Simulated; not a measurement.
**GdSe (Fm-3m): no U**

The calculation used an electronic-structure code, DFT, PBE, all-electron LAPW, scalar-relativistic.

Command: `dft run input.yaml --threads 1 --pin off --max-ram 3072MiB --backend cpu --events-out ev --progress --plain --runs-dir out`

```yaml
crystal:
  lattice:
    - [0.0, 2.8855, 2.8855]
    - [2.8855, 0.0, 2.8855]
    - [2.8855, 2.8855, 0.0]
  atoms:
    - { symbol: Gd, position: [0.0, 0.0, 0.0], spin: 7.0 }
    - { symbol: Se, position: [0.5, 0.5, 0.5] }
magnetization:
  spin_polarized: true
kpoints:
  mp_grid: { grid: [10, 10, 10] }
scf:
  occupations: { method: fermi_dirac, width: 0.03 }
hamiltonian:
  xc: pbe
  pseudopotentials: { kind: all_electron, lapw: { basis_error: 0.001 } }
output:
  forces: true
  stress: true
  eigenvalues: true
  hubbard: { sites: [{ species: Gd, l: f }] }
  populations: true
```

The program prints:

```
Gd: projections on atomic orbitals take those of the free atom 1s2 2s2 2p6 3s2 3p6 3d10 4s2 4p6 4d10 4f7 5s2 5p6 5d1 6s2, of charge +0.00 (hamiltonian.pseudopotentials.projection_atoms)
Se: projections on atomic orbitals take those of the free atom 1s2 2s2 2p6 3s2 3p6 3d10 4s2 4p4, of charge +0.00 (hamiltonian.pseudopotentials.projection_atoms)
LAPW: plane waves up to 7.734 Å⁻¹, error target 1.0e-3 eV per atom; small_component_spin mean_spin; Se in spheres of 1.347 Å, 24 of its electrons in bands, Dirac shells []; Gd in spheres of 1.538 Å, 34 of its electrons in bands, Dirac shells [] (how accurate: hamiltonian.pseudopotentials.lapw.basis_error, Limitations)
Engine: dft
Pseudopotentials: kind: all_electron
Pseudopotential: Gd, LAPW, valence charge 34, lapw/all_electron/scalar/gaussian/Gd, Koelling and Harmon's equation, gaussian nucleus
Pseudopotential: Se, LAPW, valence charge 24, lapw/all_electron/scalar/gaussian/Se, Koelling and Harmon's equation, gaussian nucleus
Functional definition: PBE
  parameter kappa = 0.804
  parameter beta = 0.06672455060314922
  exchange = pbe_x(kappa = kappa, mu = beta*pi^2/3)
  correlation = pbe_c(beta = beta)
Crystal: 2 atoms, lattice volume = 48.050 Å³
Basis set: ecut = 227.88484304015776 eV, 339 PW (Γ), exchange–correlation at level 2
Bands: 39, of which v1, the nominal top of the filled ones, is band 29 counted from 1 (28 counted from 0)
Symmetry: 48 space group operations
Space group: Fm-3m (ITA 225), of the structure as read, at distance tolerance 3.6e-5 Å
Magnetic group: BNS 225.116 (UNI 1618), of the structure as read, at distance tolerance 3.6e-5 Å
k-points: 47 of 1000
Non-local potential: Gd, projectors of the file, none
Non-local potential: Se, projectors of the file, none
Initial density: superposition of atomic densities (chi_scale 0.1, normalization cell, long waves kept (reshape's long-wave potential 0.00 eV rms))
Starting moments: Σ|m| = 7 μB on 1 of 2 sites
Initial wavefunctions: plane waves of lowest kinetic energy (no species holds an atomic orbital)
Functional: x = pbe(κ = 0.804, μ = 0.2195149727645171), c = pbe(β = 0.06672455060314922)
iter 1 solved again at ethr=4.88e-4 eV; its pass at ethr=1.00e-1 eV (dr2=2.83e-1 eV) is discarded
SCF iter   1: F=—  HF=-372822.426443 eV  |F-HF|=—  |Δ(HF+E_count)|=         —  Δρ=9.53e-3 (↑7.49e-3 ↓9.53e-3)  dr2=2.83e-1  dr2_m=6.72e-4  M=7.039 μB ∫|m|=7.092 μB  β_m=0.30  ethr=4.88e-4  ⟨swp⟩=2.4  Hψ=22290  notcnv=0
Mixer restart at iter 1: flushing history
preconditioner: auto → Kerker (q_TF=auto, 2.815 Å⁻¹)  [metal: Δε(μ)=0.019 eV  Ē_g=13.036 eV  σ=0.030 eV  W_gap=0.15  n_scr=14 (ndim 8)  ℏωp=25.1 eV  f_vac=0.000  D(μ)=1.12/eV (n_scr^D=8)]
spin=Collinear: Kerker preconditioning applied to the charge; magnetization (m = ρ↑ − ρ↓) channel mixes plain (no charge-response kernel on spin).
SCF iter   2: F=—  HF=-372822.445018 eV  |F-HF|=—  |Δ(HF+E_count)|=   1.86e-2  Δρ=8.04e-3 (↑6.55e-3 ↓8.04e-3)  dr2=2.16e-1  dr2_m=3.28e-4  M=7.037 μB ∫|m|=7.094 μB  β_m=0.49  ethr=4.88e-4  ⟨swp⟩=2.0  Hψ=11212  notcnv=0
SCF iter   3: F=—  HF=-372822.521753 eV  |F-HF|=—  |Δ(HF+E_count)|=   7.67e-2  Δρ=4.05e-3 (↑4.04e-3 ↓4.05e-3)  dr2=6.35e-2  dr2_m=3.15e-4  M=6.966 μB ∫|m|=7.039 μB  β_m=0.47  ethr=3.72e-4  ⟨swp⟩=2.0  Hψ=11391  notcnv=0
SCF iter   4: F=—  HF=-372822.579955 eV  |F-HF|=—  |Δ(HF+E_count)|=   5.82e-2  Δρ=3.26e-3 (↑3.26e-3 ↓2.84e-3)  dr2=3.43e-2  dr2_m=4.88e-4  M=6.930 μB ∫|m|=7.008 μB  β_m=0.17  ethr=1.10e-4  ⟨swp⟩=2.0  Hψ=10800  notcnv=0
SCF iter   5: F=—  HF=-372822.607724 eV  |F-HF|=—  |Δ(HF+E_count)|=   2.78e-2  Δρ=2.71e-3 (↑2.71e-3 ↓2.32e-3)  dr2=2.38e-2  dr2_m=3.16e-4  M=6.897 μB ∫|m|=6.980 μB  β_m=0.46  ethr=5.91e-5  ⟨swp⟩=2.0  Hψ=10610  notcnv=0
SCF iter   6: F=—  HF=-372822.649365 eV  |F-HF|=—  |Δ(HF+E_count)|=   4.16e-2  Δρ=9.93e-4 (↑9.93e-4 ↓8.28e-4)  dr2=2.68e-3  dr2_m=6.97e-5  M=6.788 μB ∫|m|=6.893 μB  β_m=0.54  ethr=4.10e-5  ⟨swp⟩=2.0  Hψ=11165  notcnv=0
iter 7 solved again at ethr=1.66e-7 eV; its pass at ethr=4.62e-6 eV (dr2=9.63e-5 eV) is discarded
SCF iter   7: F=—  HF=-372822.656292 eV  |F-HF|=—  |Δ(HF+E_count)|=         —  Δρ=2.25e-4 (↑2.25e-4 ↓1.43e-4)  dr2=9.63e-5  dr2_m=3.72e-6  M=6.745 μB ∫|m|=6.855 μB  β_m=0.64  ethr=1.66e-7  ⟨swp⟩=2.0  Hψ=17887  notcnv=0
the basis was enlarged: its passes take 1.5 MiB over the memory plan, 2 of 2 planned eigensolver slots
SCF iter   8: F=—  HF=-372822.656294 eV  |F-HF|=—  |Δ(HF+E_count)|=   2.22e-6  Δρ=1.47e-4 (↑1.47e-4 ↓1.02e-4)  dr2=4.60e-5  dr2_m=1.50e-6  M=6.744 μB ∫|m|=6.854 μB  β_m=0.82  ethr=1.66e-7  ⟨swp⟩=2.0  Hψ=10654  notcnv=0
SCF iter   9: F=—  HF=-372822.656303 eV  |F-HF|=—  |Δ(HF+E_count)|=   8.82e-6  Δρ=5.52e-5 (↑4.25e-5 ↓5.52e-5)  dr2=5.24e-6  dr2_m=4.74e-7  M=6.745 μB ∫|m|=6.855 μB  β_m=0.90  ethr=7.93e-8  ⟨swp⟩=2.0  Hψ=10653  notcnv=0
SCF iter  10: F=—  HF=-372822.656304 eV  |F-HF|=—  |Δ(HF+E_count)|=   1.48e-6  Δρ=2.18e-5 (↑2.03e-5 ↓2.18e-5)  dr2=1.41e-6  dr2_m=3.61e-8  M=6.745 μB ∫|m|=6.855 μB  β_m=0.95  ethr=9.03e-9  ⟨swp⟩=2.0  Hψ=10654  notcnv=0
SCF iter  11: F=—  HF=-372822.656305 eV  |F-HF|=—  |Δ(HF+E_count)|=   5.47e-7  Δρ=8.49e-6 (↑8.49e-6 ↓4.99e-6)  dr2=9.18e-8  dr2_m=9.40e-9  M=6.745 μB ∫|m|=6.855 μB  β_m=0.88  ethr=2.44e-9  ⟨swp⟩=2.0  Hψ=10657  notcnv=0
SCF iter  12: F=—  HF=-372822.656305 eV  |F-HF|=—  |Δ(HF+E_count)|=   7.43e-8  Δρ=2.87e-6 (↑2.57e-6 ↓2.87e-6)  dr2=1.32e-8  dr2_m=1.80e-9  M=6.745 μB ∫|m|=6.855 μB  β_m=0.74  ethr=1.58e-10  ⟨swp⟩=2.9  Hψ=10893  notcnv=0
SCF iter  13: F=—  HF=-372822.656305 eV  |F-HF|=—  |Δ(HF+E_count)|=   5.88e-9  Δρ=1.23e-6 (↑8.49e-7 ↓1.23e-6)  dr2=1.64e-9  dr2_m=2.29e-10  M=6.745 μB ∫|m|=6.855 μB  β_m=0.87  ethr=2.27e-11  ⟨swp⟩=2.0  Hψ=10654  notcnv=0
SCF iter  14: F=-372822.656305 eV  HF=-372822.656305 eV  |F-HF|=1.66e-8  |Δ(HF+E_count)|=   3.43e-9  Δρ=1.00e-6 (↑3.82e-7 ↓1.00e-6)  dr2=4.73e-10  dr2_m=1.55e-10  M=6.745 μB ∫|m|=6.855 μB  ethr=6.93e-12 (applied; sched 2.83e-12)  ⟨swp⟩=2.4  Hψ=10695  notcnv=0
SCF 1 converged in 14 iterations: F = -372822.656305 eV  dr2 = 4.73e-10
SCF converged after 14 iterations
Magnetization: 6.7453 μB (32.3726 up, 25.6274 down)
Absolute magnetization: 6.8552 μB (∫|ρ↑−ρ↓|)
Spin contamination: 0.0960 ħ² per cell (⟨S²⟩ above its minimum at these occupations)
Per-site moments (μB) at R_I (Å): [(6.7862895810479955, 1.538326591543209), (-0.03425861218180515, 1.3471733654594902)]
Free energy (F): -372822.656305 eV
Harris-Foulkes:  -372822.656305 eV  (|F-HF|=1.66e-8)
Internal energy: -372822.650124 eV  (E = F + TS)
E sigma→0 (E₀):  -372822.653214 eV
Entropy (-TS):   -0.006181 eV (-3.091 meV/atom)
Fermi energy:    15.993544 eV
--- Per-component energies (eV) ---
  E_band       = -4194.400873
  E_kinetic    = 401070.115212
  E_xc         = -9204.410419
  E_electrostatic = -764688.354916  (all electrons and nuclei)
  E_smearing   = -0.006181  (= −TS)
  E_closure    = 0.000000  (closes the sum)
  E_atoms      = -372801.350821  (free atoms, spherical and without spin; not in F)
  Σ components = -372822.656305   (vs F -372822.656305, Δ=0.00e0)
  Basis errors (estimates in eV, not in F): energy 3.7e-4 per atom: plane waves 3.1e-4 (1.7e-4 summed), levels above the bands 1.7e-96, relativity 1.3e-7, radial functions 5.3e-5, core shells 3.7e-7; eigenvalues (radial functions only) 2.0e-6; not estimated: angular momenta, meshes, grids; target (lapw.basis_error) 1.0e-3; muffin-tin radii Se 1.347 Å, Gd 1.538 Å
--- Forces (eV/Å), atoms counted from 1 ---
  atom   1  Gd     0.00000000     0.00000000    -0.00000000
  atom   2  Se     0.00000000    -0.00000000    -0.00000000
  max |Σ_I F_I| component: 2.37e-30 eV/Å
--- Stress (GPa, compression-positive) ---
        3.313568       0.000000       0.000000
        0.000000       3.313568       0.000000
        0.000000       0.000000       3.313568
  P = ⅓ Tr σ = 3.3136 GPa (33.136 kbar)
--- Band table (eV; the first three rows and the last of 94) ---
  k-point 0 ↑: bands = ["-255.6910", "-255.6910", "-255.6910", "-193.1084", "-132.5756", "-132.5756", "-132.5756", "-127.2584", "-127.2584", "-127.2570", "-127.2570", "-127.2570", "-32.8022", "-32.8022", "-32.7908", "-32.7908", "-32.7908", "-29.4081", "-6.8758", "-6.8758", "-6.8758", "1.0814", "11.1237", "11.1237", "11.1237", "11.4270", "11.4699", "11.4699", "11.4699", "13.6402", "13.6402", "13.64 …
  k-point 1 ↑: bands = ["-255.6910", "-255.6910", "-255.6910", "-193.1084", "-132.5756", "-132.5756", "-132.5756", "-127.2584", "-127.2584", "-127.2570", "-127.2570", "-127.2570", "-32.8022", "-32.8022", "-32.7908", "-32.7908", "-32.7908", "-29.4067", "-6.9123", "-6.8779", "-6.8779", "1.1810", "11.0662", "11.1257", "11.1257", "11.4304", "11.4626", "11.4626", "11.4701", "13.0092", "13.2720", "13.27 …
  k-point 2 ↑: bands = ["-255.6910", "-255.6910", "-255.6910", "-193.1084", "-132.5756", "-132.5756", "-132.5756", "-127.2584", "-127.2584", "-127.2570", "-127.2570", "-127.2570", "-32.8023", "-32.8023", "-32.7908", "-32.7908", "-32.7908", "-29.4031", "-7.0052", "-6.8832", "-6.8832", "1.4476", "10.8065", "11.1332", "11.1332", "11.4393", "11.4448", "11.4448", "11.4709", "12.0843", "12.6065", "12.60 …
  k-point 46 ↓: bands = ["-249.9024", "-249.9024", "-249.9024", "-193.1122", "-132.5799", "-132.5799", "-132.5799", "-121.5251", "-121.5251", "-121.5214", "-121.5214", "-121.5214", "-32.8082", "-32.8077", "-32.7970", "-32.7969", "-32.7967", "-26.4029", "-4.9912", "-4.9274", "-4.9028", "1.8809", "11.1960", "11.4226", "11.6865", "15.8614", "16.2743", "16.4311", "16.4436", "16.4579", "16.4832", "16.5 …
--- Löwdin populations: 2 sites ---
  site symbol       q [e]    m [muB]
     0     Gd     63.7785     6.8013
     1     Se     34.1529    -0.0384
  spilling = 0.000701 (of n_electrons = 98.000000)
--- Occupation matrices: 1 shell (Löwdin-built; ε = 2.00e-2, provisional) ---
  Gd0 f_4F: site group Oh (m-3m)
  Gd0 f_4F up     Tr n = 6.9894  λ = 0.998 0.998 0.998 0.999 0.999 0.999 0.999  [7× z3 0.14 (T1u 0.43) T1u(0.43)]
  Gd0 f_4F dn     Tr n = 0.2623  λ = 0.020 0.020 0.020 0.047 0.047 0.047 0.059  [3× z(x2-y2) 0.33 (T2u 1.00) T2u(1.00) | 4× z3 0.25 (T1u 0.75) T1u(0.75)]
  Tr n, λ and their labels are of the run-group-symmetrised matrices; stabiliser: 48 of 96 elements of G0×{1,Θ} (closed), max defect 4.0e-15 at τ = 4.2e-3
```

populations.tsv:

```
# site	symbol	l	j	q_up	q_dn
# orbitals = lowdin
# n_electrons = 98.000000
# spilling = 0.000701
# projection_atom_Gd: 1s2 2s2 2p6 3s2 3p6 3d10 4s2 4p6 4d10 4f7 5s2 5p6 5d1 6s2
# projection_atom_Se: 1s2 2s2 2p6 3s2 3p6 3d10 4s2 4p4
0	Gd	0_1S	-	1.000000	1.000000
0	Gd	0_2S	-	0.999994	0.999994
0	Gd	0_3S	-	0.999927	0.999925
0	Gd	0_4S	-	0.999201	0.999204
0	Gd	0_5S	-	0.985728	0.988282
0	Gd	0_6S	-	0.206662	0.200111
0	Gd	1_2P	-	3.000000	3.000000
0	Gd	1_3P	-	2.999999	2.999999
0	Gd	1_4P	-	2.999956	2.999958
0	Gd	1_5P	-	2.993752	2.988364
0	Gd	2_3D	-	4.999999	4.999998
0	Gd	2_4D	-	4.999974	4.999950
0	Gd	2_5D	-	1.115317	1.050514
0	Gd	3_4F	-	6.989351	0.262292
1	Se	0_1S	-	0.999994	0.999994
1	Se	0_2S	-	0.999724	0.999722
1	Se	0_3S	-	0.994272	0.994226
1	Se	0_4S	-	0.814230	0.817179
1	Se	1_2P	-	2.999996	2.999996
1	Se	1_3P	-	2.998906	2.998881
1	Se	1_4P	-	2.250671	2.286275
1	Se	2_3D	-	4.999427	4.999398
```

Site moments (μB): Gd1 6.79, Se2 -0.03. Cell moment 6.75 μB.

The magnetic group in the log treats spin as a scalar label, without spin–orbit coupling.

Spin–orbit coupling is left out although heavy atoms are present. With open f shells a run can end in a state that isn't the lowest. These are results for the start and cell typed. The real compound can order otherwise, in a larger cell, or not at all, since semilocal functionals at zero temperature often overstate magnetism.

It took 45 s on 1 thread of Arm Neoverse V2, with other jobs on the host, peak memory 0.51 GiB.
